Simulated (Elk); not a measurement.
Runs of Elk 11.2.3 (patched build) on CaO. The structure is cubic, space group Fm-3m (No. 225). The conventional cell has a = 4.807 Å, b = 4.807 Å, c = 4.807 Å, α = 90.00°, β = 90.00°, γ = 90.00°. Ca (site symmetry m-3m) is surrounded by 6 O at 2.40 Å. Around O (site symmetry m-3m) lie 6 Ca at 2.40 Å. The cell is a database's computed one.

| task | level | potentials or basis | k mesh | band path | tasks | muffin-tin radii | gmaxvr | lmaxapw | rgkmax | gap on the mesh (eV) | V0 of scaled cells (Å³/atom) | B0 (GPa) |
| --- | --- | --- | --- | --- | --- | --- | --- | --- | --- | --- | --- | --- |
| band structure | PBE | APW+lo | 10 × 10 × 10 | G-X-W-K-G-L-U-W-L-K | [0, 21] | O 1.8, Ca 2.4 bohr | 14 | 9 | 8 | 3.66 | - | - |
| equation of state | PBE | APW+lo converged | 10 × 10 × 10 | - | - | O 1.8, Ca 2.4 bohr | 20 | 10 | 10 | - | 14.09 | 105 |
| band structure | BLYP | APW+lo converged | 8 × 8 × 8 | G-X-W-K-G-L-U-W-L-K | [0, 21] | Ca 2.4, O 1.8 bohr | 20 | 10 | 10 | (a) | - | - |
| band structure | RPBE | APW+lo converged | 8 × 8 × 8 | G-X-W-K-G-L-U-W-L-K | [0, 21] | Ca 2.4, O 1.8 bohr | 20 | 10 | 10 | 3.77 | - | - |
| equation of state | PBEsol | APW+lo converged | 10 × 10 × 10 | - | - | Ca 2.4, O 1.8 bohr | 20 | 10 | 10 | - | (b) | 115 |
| band structure | LDA | APW+lo converged | 8 × 8 × 8 | G-X-W-K-G-L-U-W-L-K | [0, 21] | Ca 2.4, O 1.8 bohr | 20 | 10 | 10 | 3.48 | - | - |
| band structure | AM05 | APW+lo converged | 8 × 8 × 8 | G-X-W-K-G-L-U-W-L-K | [0, 21] | Ca 2.4, O 1.8 bohr | 20 | 10 | 10 | 3.60 | - | - |
| band structure | LDA | APW+lo | 10 × 10 × 10 | G-X-W-K-G-L-U-W-L-K | [0, 21] | O 1.8, Ca 2.4 bohr | 14 | 9 | 8 | 3.48 | - | - |
| band structure | TB-mBJ | APW+lo | 8 × 8 × 8 | G-X-W-K-G-L-U-W-L-K | [0, 21] | Ca 2.4, O 1.8 bohr | 14 | 9 | 8 | 5.21 | - | - |
| band structure | WC | APW+lo converged | 8 × 8 × 8 | G-X-W-K-G-L-U-W-L-K | [0, 21] | Ca 2.4, O 1.8 bohr | 20 | 10 | 10 | 3.57 | - | - |
| band structure | TB-mBJ | APW+lo | 10 × 10 × 10 | G-X-W-K-G-L-U-W-L-K | [0, 21] | O 1.8, Ca 2.4 bohr | 14 | 9 | 8 | 5.21 | - | - |
| equation of state | PBE | APW+lo converged | 10 × 10 × 10 | - | - | Ca 2.4, O 1.8 bohr | 20 | 10 | 10 | - | 14.09 | 105 |

Alike in all rows: no spin polarisation; cell as given; smearing fermi-dirac 0.05 eV.

Question: Estimate the missing entries.

Answer: (a) 3.75; (b) 13.54.

Caveats: this is a model potential without an energy functional, so only levels have meaning (some runs).

A k mesh can miss the band edges.

Not every run made on this cell is shown here.

Timing: 12 timed runs behind this (inputs of 2 atoms) needed 4.3 s to 3.2 min of wall time each (median 40 s), on 2 to 4 threads of various AMD EPYC and Arm Neoverse processors. Among them: PBE band structure, 4.3 s on 4 threads; AM05 band structure, 38 s on 2 threads; WC band structure, 40 s on 2 threads; TB-mBJ band structure (2 runs), 35 to 52 s each on 2 to 4 threads; PBE equation of state, 88 s on 4 threads; PBEsol equation of state, 3.2 min on 4 threads. Launch command of the longest: `OMP_NUM_THREADS=4 elk`. The times give a sense of scale, and aren't a controlled comparison. The hosts were shared with other jobs, which can slow a run.
